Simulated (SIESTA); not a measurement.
# CdTe under changes of volume

One of the cells (36.041 Å³/atom); the others are scaled copies at fixed shape and fractional positions:

```
CELL_PARAMETERS angstrom
4.66395 0.00000 0.00000
-2.33198 4.03910 0.00000
0.00000 0.00000 7.65278
ATOMIC_POSITIONS crystal
Te 0.66667 0.33333 0.87464
Te 0.33333 0.66667 0.37464
Cd 0.66667 0.33333 0.50036
Cd 0.33333 0.66667 0.00036
```

Measurements of this composition are mostly on another form, of space group No. 216.

| Item | Value |
| --- | --- |
| Program | SIESTA 5.4.2 |
| Functional | PBEsol |
| Potentials or basis | PseudoDojo 0.4 standard (PBEsol files) |
| Basis | DZP (energy shift 0.003 Ry; two zetas on semicore shells) |
| Grid cutoff | 800 Ry |
| Energy shift | 0.003 Ry |
| k mesh | 7 × 7 × 4 |
| Occupations | fermi-dirac, width 0.05 eV |
| Spin | no spin polarisation |

| volume (Å³/atom) | energy over the lowest point (meV/atom) | pressure (GPa) | gap on the mesh (eV) | largest force (eV/Å) |
| --- | --- | --- | --- | --- |
| 33.214 | 2.38 | 1.0 | 1.04 | 0.004 |
| 33.921 | 0.00 | 0.0 | 0.96 | 0.004 |
| 34.628 | ? | ? | ? | ? |
| 36.041 | 15.95 | -2.3 | 0.73 | 0.006 |
| 36.748 | 27.29 | -2.9 | 0.66 | 0.007 |
| 37.454 | 41.20 | -3.4 | 0.59 | 0.011 |

Task: What does the run at 34.628 Å³/atom give?

Result: Energy over the lowest point 1.90 meV/atom; pressure -0.9 GPa; gap on the mesh 0.88 eV; largest force 0.001 eV/Å.

Worked out: A Birch-Murnaghan fit of order 3 (a polynomial in V^(-2/3)) to the other rows has its minimum at 33.95 Å³/atom with B0 = V·E''(V) = 45 GPa and B' = 5.4 at fixed shape and positions, which overstates the stiffness. It gives 1.82 meV/atom at 34.628 Å³/atom, against the run's 1.90, and -dE/dV = -0.8 GPa, against -0.9. A straight line through the other rows of the gap, of slope -3.75 eV per unit of ln V (its deformation potential), gives 0.88 eV, against the run's 0.88.

Energies are extrapolated to zero smearing.

Caveats: spin-orbit coupling is left out, which moves the levels of the heavy elements; an odd mesh through Γ misses points on the zone boundary, where band edges often lie; the basis of atomic orbitals isn't converged, which shifts pressures, moduli and gaps.

Time and hardware: 6 timed runs behind this (PBEsol single point; inputs of 4 atoms) took 45 to 57 s of wall time each (median 54 s), on one thread of Intel Xeon 6975P-C (Granite Rapids). Launch command of the longest: `siesta CdTe.fdf > CdTe.out 2>&1`. The hosts were shared with other jobs.
